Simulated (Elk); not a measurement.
**LiCrS$_{2}$: Kohn–Sham core eigenvalues**

```yaml
crystal:
  lattice:
    - [3.45600, 0.00000, 0.00000]
    - [-1.72800, 2.99298, 0.00000]
    - [0.00000, 0.00000, 6.02000]
  atoms:
    - { symbol: Li, position: [0.00000, 0.00000, 0.50000] }
    - { symbol: Cr, position: [0.00000, 0.00000, 0.00000] }
    - { symbol: S, position: [0.33333, 0.66667, 0.22470] }
    - { symbol: S, position: [0.66667, 0.33333, 0.77530] }
```

Atoms are numbered in the order listed.

The cell comes from COD entry 4344371, which wasn't checked; take it as a given geometry.

Runs of this kind can end on a higher state of the open shell or of the magnetic order, so this needn't be the ground state of the method.

The calculation used DFT, PBE, all-electron APW+lo, Dirac cores, scalar-relativistic bands (Elk 11.2.3 with local patches).

The runs use a Γ-centred 10×10×5 k mesh, Fermi–Dirac smearing of 0.0272 eV, R·Kmax = 8 on the mean sphere radius, lmax = 10, spin-polarised from start moments Cr2 up, ending with a cell moment of 3.00 μB; Elk's stock basis has no local orbital for empty d or f shells, so empty levels can lie too high; no run of a second program bears this one out, and levels, gaps and moments can depend on Elk's basis and start.

Levels are Kohn–Sham eigenvalues in eV below the valence-band top. Cores are solved by the Dirac equation on point nuclei, without Breit or QED terms; the bands are scalar-relativistic. These are initial-state values: measured binding energies are usually larger (except deep s levels of the heaviest atoms), while splittings and shifts carry over better.

Cr2 (sphere radius 2.18 bohr, 22.18 e inside): 1s 5877.1, 2s 664.79, 2p1/2 564.07, 2p3/2 555.43
S3 (sphere radius 2.00 bohr, 13.95 e inside): 1s 2399.0, 2s 205.15, 2p1/2 150.77, 2p3/2 149.51

Problem. What are the spin–orbit splittings of the core shells of S3?

Solution. 2p 1.3 eV.

Timing: the Elk run behind this (4 atoms in its input) took 14 min on one thread (processor not recorded).
